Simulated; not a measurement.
# CaBr2: a single-point run

Wanted: a converged single-point run for CaBr2, and a check of what comes out. The structure is shown as the input types it.

Program: an electronic-structure code. Level of theory: density functional or hybrid calculation with the settings of its input, plane waves (as first typed). These are calculated values, not measurements.

## Step 1: The structure to begin with

Symmetry: Pnnm, No. 58, orthorhombic system. Conventional cell: a = 6.595 Å, b = 6.930 Å, c = 4.339 Å, α = 90.00°, β = 90.00°, γ = 90.00°. Ca (site symmetry 2/m) is surrounded by 6 Br at 2.90 to 2.91 Å. Br (site symmetry m) is surrounded by 3 Ca at 2.90 to 2.91 Å.

As a file:

```
Ca Br
1.0
     6.59491    0.00000    0.00000
     0.00000    6.92967    0.00000
     0.00000    0.00000    4.33913
Ca Br
2 4
Direct
  0.00000 0.00000 0.00000
  0.50000 0.50000 0.50000
  0.26424 0.33717 0.00000
  0.73576 0.66283 0.00000
  0.76424 0.16283 0.50000
  0.23576 0.83717 0.50000
```

## Step 2: Running it

input.yaml reads:

```yaml
crystal:
  lattice:
    - [6.594912271, 0.0, 0.0]
    - [0.0, 6.9296695757, 0.0]
    - [0.0, 0.0, 4.3391252241]
  atoms:
    - { symbol: Ca, position: [0.0, 0.0, 0.0] }
    - { symbol: Ca, position: [0.5, 0.5, 0.5] }
    - { symbol: Br, position: [0.2642385917, 0.337174951, 0.0] }
    - { symbol: Br, position: [0.7357614083, 0.662825049, 0.0] }
    - { symbol: Br, position: [0.7642385917, 0.162825049, 0.5] }
    - { symbol: Br, position: [0.2357614083, 0.837174951, 0.5] }
kpoints:
  mp_grid: { grid: [4, 4, 4] }
hamiltonian:
  xc: pbesol
scf:
  occupations: { method: fixed }
  n_extra_bands: 5
  max_iter: 54
output:
  forces: true
  stress: true
  eigenvalues: true
total_charge: 2
```

Launch:

```
$ dft run input.yaml --threads 4 --pin off --max-ram 4608MiB --backend cpu --events-out ev --progress --plain --runs-dir out
```

**Question.** How will this run end, and is anything wrong with its input?

The program finished normally, with warnings (band overlap at count, metallic iterate, unresolved pair at count). Its log warns: «a fill by count may have filled part of one level: at k-index 21 the highest filled band, 1.270098 eV, and the lowest empty band, 1.270098 eV, stand 8.882e-16 eV apart ...»

Look at the input: total_charge is 2. The typed charge changes the electron count, so this is no longer the system that was meant.

To check: delete total_charge (the default then holds).

Time and hardware: of two timed runs behind this (inputs of 6 atoms), the shorter took 5.5 s of wall time and the longer 8.8 s, on 4 threads of Arm Neoverse N1. Of these: PBEsol single point, 5.5 s. The hosts were shared, so the times are rough. The program was a development build.
